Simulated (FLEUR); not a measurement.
Here is a FLEUR MaX-R8.1 (later development tree) calculation.

File inp.xml:

```xml
<?xml version="1.0" encoding="UTF-8" standalone="no"?>
<fleurInput fleurInputVersion="0.39">
   <comment>
      MnIr                                                                                                
   </comment>
   <calculationSetup>
      <cutoffs Kmax="4.78" Gmax="14.8" GmaxXC="14.8" numbands="0"/>
      <scfLoop itmax="80" minDistance="0.0001" maxIterBroyd="30" imix="Anderson" alpha="0.05" precondParam="0.0" spinf="2.0" sdNocoIR="T"/>
      <coreElectrons ctail="F" frcor="F" kcrel="0" coretail_lmax="0"/>
      <xcFunctional name="LibXC" relativisticCorrections="F">
         <LibXCName exchange="mgga_x_r2scan" correlation="mgga_c_r2scan"/>
         <AuxGGA exchange="117" correlation="130"/>
      </xcFunctional>
      <magnetism jspins="2"/>
      <soc l_soc="F" theta="0.0" phi="0.0" spav="F"/>
      <expertModes spex="0" secvar="F"/>
      <geometryOptimization l_f="F" forcealpha="1.0" forcemix="BFGS" epsdisp="0.00001" epsforce="0.00001"/>
      <ldaU l_linMix="F" mixParam="0.05" spinf="1.0"/>
   </calculationSetup>
   <cell>
      <bzIntegration valenceElectrons="46.0" mode="hist" fermiSmearingEnergy="0.00183747">
         <kPointListSelection listName="default-1"/>
         <!-- k-points included here -->
         <xi:include xmlns:xi="http://www.w3.org/2001/XInclude" href="kpts.xml"> </xi:include>
      </bzIntegration>
      <!-- symmetry operations included here -->
      <xi:include xmlns:xi="http://www.w3.org/2001/XInclude" href="sym.xml"> </xi:include>
      <bulkLattice scale="1.0">
         <bravaisMatrix>
            <row-1>    2.5031250072572373     1.4451798967014728     8.0121768891127907</row-1>
            <row-2>   -2.5031250072572373     1.4451798967014728     8.0121768891127907</row-2>
            <row-3>    0.0000000000000000    -2.8903597935919181     8.0121768891127907</row-3>
         </bravaisMatrix>
      </bulkLattice>
   </cell>
   <atomSpecies>
      <species name="Iridium (I.600" element="Ir" atomicNumber="77">
         <mtSphere radius="2.32" gridPoints="767" logIncrement="0.017"/>
         <atomicCutoffs lmax="9" lnonsphr="9"/>
         <electronConfig flipSpins="F">
            <coreConfig>(1s1/2) (2s1/2) (2p1/2) (2p3/2) (3s1/2) (3p1/2) (3p3/2) (4s1/2) (3d3/2) (3d5/2) (4p1/2) (4p3/2) (4d3/2) (4d5/2)</coreConfig>
            <valenceConfig>(4f5/2) (4f7/2) (5s1/2) (5p1/2) (5p3/2) (6s1/2) (5d3/2) (5d5/2)</valenceConfig>
            <stateOccupation state="(5d3/2)" spinUp="1.4" spinDown="1.4"/>
            <stateOccupation state="(5d5/2)" spinUp="2.4" spinDown="1.8"/>
         </electronConfig>
         <energyParameters s="6" p="6" d="5" f="5"/>
         <lo type="SCLO" l="0" n="5" eDeriv="0"/>
         <lo type="SCLO" l="0" n="5" eDeriv="1"/>
         <lo type="SCLO" l="1" n="5" eDeriv="0"/>
         <lo type="SCLO" l="1" n="5" eDeriv="1"/>
         <lo type="SCLO" l="3" n="4" eDeriv="0"/>
         <lo type="SCLO" l="3" n="4" eDeriv="1"/>
         <lo type="SCLO" l="2" n="5" eDeriv="2"/>
      </species>
      <species name="Manganese 4.001" element="Mn" atomicNumber="25">
         <mtSphere radius="2.05" gridPoints="677" logIncrement="0.018"/>
         <atomicCutoffs lmax="8" lnonsphr="8"/>
         <electronConfig flipSpins="F">
            <coreConfig>(1s1/2) (2s1/2) (2p1/2) (2p3/2)</coreConfig>
            <valenceConfig>(3s1/2) (3p1/2) (3p3/2) (4s1/2) (3d3/2) (3d5/2)</valenceConfig>
            <stateOccupation state="(3d3/2)" spinUp="1.5005" spinDown="0.4995"/>
            <stateOccupation state="(3d5/2)" spinUp="3.0" spinDown="0.0"/>
         </electronConfig>
         <energyParameters s="4" p="4" d="3" f="4"/>
         <lo type="SCLO" l="0" n="3" eDeriv="0"/>
         <lo type="SCLO" l="1" n="3" eDeriv="0"/>
         <lo type="SCLO" l="1" n="3" eDeriv="1"/>
         <lo type="SCLO" l="2" n="3" eDeriv="2"/>
         <lo type="SCLO" l="3" n="4" eDeriv="2"/>
      </species>
   </atomSpecies>
   <atomGroups>
      <atomGroup species="Iridium (I.600">
         <relPos label="                   1">.0000000000 .0000000000 .0000000000</relPos>
         <force calculate="T" relaxXYZ="TTT"/>
      </atomGroup>
      <atomGroup species="Manganese 4.001">
         <relPos label="                   2">1.000/2.000 1.000/2.000 1.000/2.000</relPos>
         <force calculate="T" relaxXYZ="TTT"/>
      </atomGroup>
   </atomGroups>
   <output dos="F" band="F" slice="F">
      <checks vchk="F" cdinf="F"/>
      <bandDOS minEnergy="-.5*Htr" maxEnergy="0.5*Htr" sigma="0.015" storeEVData="T"/>
      <vacuumDOS vacdos="F" integ="F" star="F" nstars="0" locx1="0.0" locy1="0.0" locx2="0.0" locy2="0.0" nstm="0" tworkf="0.0"/>
      <unfoldingBand unfoldBand="F" supercellX="1" supercellY="1" supercellZ="1"/>
      <plotting iplot="0" polar="F">
         <plot TwoD="T" vec1="  1.0  0.0  0.0" vec2="  0.0  1.0  0.0" vec3="  0.0  0.0  1.0" zero="  0.0  0.0  0.0" file="plot"/>
      </plotting>
      <chargeDensitySlicing numkpt="0" minEigenval="0.0" maxEigenval="0.0" nnne="0" pallst="F"/>
      <specialOutput eonly="F"/>
      <moessbauerParams electricFieldGradient="T" isomerShift="T" coreHyperfine="T" valenceHyperfine="T"/>
      <magneticCircularDichroism mcd="F" energyLo="-10.0" energyUp="0.0"/>
   </output>
  <!-- We include the file relax.xml here to enable relaxations (see documentation) -->
  <xi:include xmlns:xi="http://www.w3.org/2001/XInclude" href="relax.xml"> <xi:fallback/> </xi:include>
</fleurInput>
```

The input crystal.txt:

```
MnIr
&input cartesian=F /
1.3245967099  0.7647562670  4.2398614195
-1.3245967099  0.7647562670  4.2398614195
0.0000000000  -1.5295125341  4.2398614195
1.8897261246
1.0 1.0 1.0

2
77 0.0000000000  0.0000000000  0.0000000000 : 0.600
25 0.5000000000  0.5000000000  0.5000000000 : 4.001

&kpt div1=12 div2=12 div3=12 gamma=T /
```

inp.xml (bands)

```
<?xml version="1.0" encoding="UTF-8" standalone="no"?>
<fleurInput fleurInputVersion="0.39">
   <comment>
      MnIr                                                                                                
   </comment>
   <calculationSetup>
      <cutoffs Kmax="4.78" Gmax="14.8" GmaxXC="14.8" numbands="0"/>
      <scfLoop itmax="80" minDistance="0.0001" maxIterBroyd="30" imix="Anderson" alpha="0.05" precondParam="0.0" spinf="2.0" sdNocoIR="T"/>
      <coreElectrons ctail="F" frcor="F" kcrel="0" coretail_lmax="0"/>
      <xcFunctional name="LibXC" relativisticCorrections="F">
         <LibXCName exchange="mgga_x_r2scan" correlation="mgga_c_r2scan"/>
         <AuxGGA exchange="117" correlation="130"/>
      </xcFunctional>
      <magnetism jspins="2"/>
      <soc l_soc="F" theta="0.0" phi="0.0" spav="F"/>
      <expertModes spex="0" secvar="F"/>
      <geometryOptimization l_f="F" forcealpha="1.0" forcemix="BFGS" epsdisp="0.00001" epsforce="0.00001"/>
      <ldaU l_linMix="F" mixParam="0.05" spinf="1.0"/>
   </calculationSetup>
   <cell>
      <bzIntegration valenceElectrons="46.0" mode="hist" fermiSmearingEnergy="0.00183747">
         <kPointListSelection listName="path-1"/>
         <!-- k-points included here -->
         <xi:include xmlns:xi="http://www.w3.org/2001/XInclude" href="kpts.xml"> </xi:include>
      </bzIntegration>
      <!-- symmetry operations included here -->
      <xi:include xmlns:xi="http://www.w3.org/2001/XInclude" href="sym.xml"> </xi:include>
      <bulkLattice scale="1.0">
         <bravaisMatrix>
            <row-1>    2.5031250072572373     1.4451798967014728     8.0121768891127907</row-1>
            <row-2>   -2.5031250072572373     1.4451798967014728     8.0121768891127907</row-2>
            <row-3>    0.0000000000000000    -2.8903597935919181     8.0121768891127907</row-3>
         </bravaisMatrix>
      </bulkLattice>
   </cell>
   <atomSpecies>
      <species name="Iridium (I.600" element="Ir" atomicNumber="77">
         <mtSphere radius="2.32" gridPoints="767" logIncrement="0.017"/>
         <atomicCutoffs lmax="9" lnonsphr="9"/>
         <electronConfig flipSpins="F">
            <coreConfig>(1s1/2) (2s1/2) (2p1/2) (2p3/2) (3s1/2) (3p1/2) (3p3/2) (4s1/2) (3d3/2) (3d5/2) (4p1/2) (4p3/2) (4d3/2) (4d5/2)</coreConfig>
            <valenceConfig>(4f5/2) (4f7/2) (5s1/2) (5p1/2) (5p3/2) (6s1/2) (5d3/2) (5d5/2)</valenceConfig>
            <stateOccupation state="(5d3/2)" spinUp="1.4" spinDown="1.4"/>
            <stateOccupation state="(5d5/2)" spinUp="2.4" spinDown="1.8"/>
         </electronConfig>
         <energyParameters s="6" p="6" d="5" f="5"/>
         <lo type="SCLO" l="0" n="5" eDeriv="0"/>
         <lo type="SCLO" l="0" n="5" eDeriv="1"/>
         <lo type="SCLO" l="1" n="5" eDeriv="0"/>
         <lo type="SCLO" l="1" n="5" eDeriv="1"/>
         <lo type="SCLO" l="3" n="4" eDeriv="0"/>
         <lo type="SCLO" l="3" n="4" eDeriv="1"/>
         <lo type="SCLO" l="2" n="5" eDeriv="2"/>
      </species>
      <species name="Manganese 4.001" element="Mn" atomicNumber="25">
         <mtSphere radius="2.05" gridPoints="677" logIncrement="0.018"/>
         <atomicCutoffs lmax="8" lnonsphr="8"/>
         <electronConfig flipSpins="F">
            <coreConfig>(1s1/2) (2s1/2) (2p1/2) (2p3/2)</coreConfig>
            <valenceConfig>(3s1/2) (3p1/2) (3p3/2) (4s1/2) (3d3/2) (3d5/2)</valenceConfig>
            <stateOccupation state="(3d3/2)" spinUp="1.5005" spinDown="0.4995"/>
            <stateOccupation state="(3d5/2)" spinUp="3.0" spinDown="0.0"/>
         </electronConfig>
         <energyParameters s="4" p="4" d="3" f="4"/>
         <lo type="SCLO" l="0" n="3" eDeriv="0"/>
         <lo type="SCLO" l="1" n="3" eDeriv="0"/>
         <lo type="SCLO" l="1" n="3" eDeriv="1"/>
         <lo type="SCLO" l="2" n="3" eDeriv="2"/>
         <lo type="SCLO" l="3" n="4" eDeriv="2"/>
      </species>
   </atomSpecies>
   <atomGroups>
      <atomGroup species="Iridium (I.600">
         <relPos label="                   1">.0000000000 .0000000000 .0000000000</relPos>
         <force calculate="T" relaxXYZ="TTT"/>
      </atomGroup>
      <atomGroup species="Manganese 4.001">
         <relPos label="                   2">1.000/2.000 1.000/2.000 1.000/2.000</relPos>
         <force calculate="T" relaxXYZ="TTT"/>
      </atomGroup>
   </atomGroups>
   <output dos="F" band="T" slice="F">
      <checks vchk="F" cdinf="F"/>
      <bandDOS minEnergy="-.5*Htr" maxEnergy="0.5*Htr" sigma="0.015" storeEVData="T"/>
      <vacuumDOS vacdos="F" integ="F" star="F" nstars="0" locx1="0.0" locy1="0.0" locx2="0.0" locy2="0.0" nstm="0" tworkf="0.0"/>
      <unfoldingBand unfoldBand="F" supercellX="1" supercellY="1" supercellZ="1"/>
      <plotting iplot="0" polar="F">
         <plot TwoD="T" vec1="  1.0  0.0  0.0" vec2="  0.0  1.0  0.0" vec3="  0.0  0.0  1.0" zero="  0.0  0.0  0.0" file="plot"/>
      </plotting>
      <chargeDensitySlicing numkpt="0" minEigenval="0.0" maxEigenval="0.0" nnne="0" pallst="F"/>
      <specialOutput eonly="F"/>
      <moessbauerParams electricFieldGradient="T" isomerShift="T" coreHyperfine="T" valenceHyperfine="T"/>
      <magneticCircularDichroism mcd="F" energyLo="-10.0" energyUp="0.0"/>
   </output>
  <!-- We include the file relax.xml here to enable relaxations (see documentation) -->
  <xi:include xmlns:xi="http://www.w3.org/2001/XInclude" href="relax.xml"> <xi:fallback/> </xi:include>
</fleurInput>
```

Potentials or basis: all-electron, FLAPW.

Launch:

```bash
$ inpgen -f crystal.txt -profile fastHighL
$ # inp.xml edited to the form shown
$ fleur_MPI
$ fleur_MPI   # second run, on inp.xml (bands)
```

(1) Estimate the net moment.

(2) Estimate the band gap along the path.

## Answers

(1) 3.32 μB per cell.

(2) none (metal or under the smearing width).

Caveat: the meta-GGA is that of a development version, with a GGA for the radial functions and cores and without core tails; spin-orbit coupling is left out, which moves the levels of the heavy elements.

Timing: the r2SCAN band structure behind this (2 atoms in its input) took 17 min on one thread of Arm Neoverse V1. Command: `inpgen -f crystal.txt -profile fastHighL; fleur_MPI; fleur_MPI (bands)`. The host was shared with other jobs, which can slow a run.
